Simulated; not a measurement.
**Charge transition levels of the S vacancy in WS₂, term by term**

The calculation used DFT PBE, scalar-relativistic, plane waves, PAW. Run with 420 eV cutoff, 2×2×2 k-mesh, shifted by half a step, Gaussian smearing of 0.01 eV, collinear spin in charge +1, -1 alone.

Host crystal, relaxed:

```
CELL_PARAMETERS angstrom
1.59387 0.92022 7.47445
-1.59387 0.92022 7.47445
0.00000 -1.84045 7.47445
ATOMIC_POSITIONS crystal
W 0.00068 0.00068 0.00068
S 0.40407 0.40407 0.40407
S 0.26395 0.26395 0.26395
```

The S vacancy was set at (0.404, 0.404, 0.404) of the host cell, in a supercell of 39 sites (855 Å³), relaxed at fixed cell in each charge q, from a start with the atoms near it displaced at random. The host's Kohn–Sham gap is 1.64 eV and its static dielectric constant 8.8 (mean). For each charge: the supercell's free energy over the neutral one with q electrons exchanged at the valence band top, F(q) − F(0) + qE_v; the image-charge term; and the term that aligns the potential far from the defect with the host's.

Spin-orbit coupling is left out, which matters for the bands and energies of heavy elements.

| q | F(q) − F(0) + qE_v (eV) | image charge (eV) | alignment (eV) |
| --- | --- | --- | --- |
| +2 | 1.014 | 1.118 | -1.003 |
| +1 | 0.438 | 0.279 | -0.369 |
| 0 | 0.000 | 0.000 | 0.000 |
| -1 | 0.874 | 0.279 | 0.182 |

Problem. Add the terms and find the levels between neighbouring charges, ε(q/q′) = [A(q′) − A(q)]/(q − q′), with and without the two corrections.

Solution. A(q): 1.129 eV for +2, 0.348 eV for +1, 0.000 eV for 0, 1.336 eV for -1.
```json
{"level": "(+2/+1)", "corrected (eV over E_v)": "-0.78", "uncorrected (eV)": "-0.58"}
{"level": "(+1/0)", "corrected (eV over E_v)": "-0.35", "uncorrected (eV)": "-0.44"}
{"level": "(0/-1)", "corrected (eV over E_v)": "1.34", "uncorrected (eV)": "0.87"}
```

As a check, a point charge in a simple cubic cell of this volume has q²αe²/(2εL) = 0.245 q² eV (e² = 14.40 eV Å, α = 2.837, L = 9.49 Å); the shape of the real cell and the anisotropy of ε can change it somewhat. The term grows as q², so it pushes donor levels down and acceptor levels up. The program doubts the alignment for q = +2, +1, -1, so levels beside it are uncertain by about that term.

Problem. Which of these charges is lowest with the Fermi level at the valence band top, at mid-gap and at the conduction band bottom?

Solution. The line A(q) + qE_F that lies lowest gives the charge: 0 at E_F = 0.00 eV, 0 at E_F = 0.82 eV, -1 at E_F = 1.64 eV. (+2/+1) and (+1/0) fall outside this Kohn–Sham gap, so the change of charge isn't reached within it; the real gap is usually wider and may hold a localised level, while a level that comes from a carrier in the host's bands only marks the band edge and moves with it. In charge +1 the cell has partly filled levels, from a carrier spread over the host's bands, a defect level that the small cell broadens into a band, or a degenerate defect level, so the levels beside it are doubtful. In charge +2 the extra carrier may sit in the host's bands, sampled away from their edge; a term of -1.13 eV would put the level beside it at that edge (it also undoes corrections that don't apply to a spread carrier) and isn't included above. In charge +1 the extra carrier may sit in the host's bands, sampled away from their edge; a term of -0.35 eV would put the level beside it at that edge (it also undoes corrections that don't apply to a spread carrier) and isn't included above. Charges beyond those computed could lie lower near the band edges.

Problem. The neutral defect forms at 2.84 eV with atoms taken from and returned to the elements. What are the formation energies at those three Fermi levels, and what share of sites would hold the defect at 1200 K with E_F at mid-gap, if the host still stood at that temperature?

Solution. E_f = E_f(0) + A(q) + qE_F = 2.84, 2.84, 2.54 eV. In the dilute limit the share is exp(−E_f/k_BT) = exp(−2.835/0.1034) = 1.2×10⁻¹², leaving out degeneracy and vibrational entropy. This is the S-rich limit; a poorer supply of S lowers E_f, in a binary host by up to its heat of formation per S atom. The small cell and the narrow Kohn–Sham gap leave errors of tenths of an eV or more, which change the share by orders of magnitude.

This form isn't the usual stable structure of the compound.

Time and hardware: 7 of the runs behind this took 3.5 s to 3.4 min of wall time each (median 66 s), on 1 to 10 threads of Intel Xeon 6975P-C (Granite Rapids) or Intel Xeon Platinum 8259CL (Skylake/Cascade Lake), where recorded. For example: PBE single point (39 atoms), 8.5 s on 4 threads; PBE relaxation (4 runs, 38 atoms), 66 s to 3.4 min each on 4 threads. Launch command of the longest: `dft run input.yaml --threads 4 --pin off --max-ram 10240MiB --backend cpu --events-out ev --progress --plain --runs-dir out`. This isn't a like-for-like benchmark. Some machines were shared with other jobs. The program was a development build.
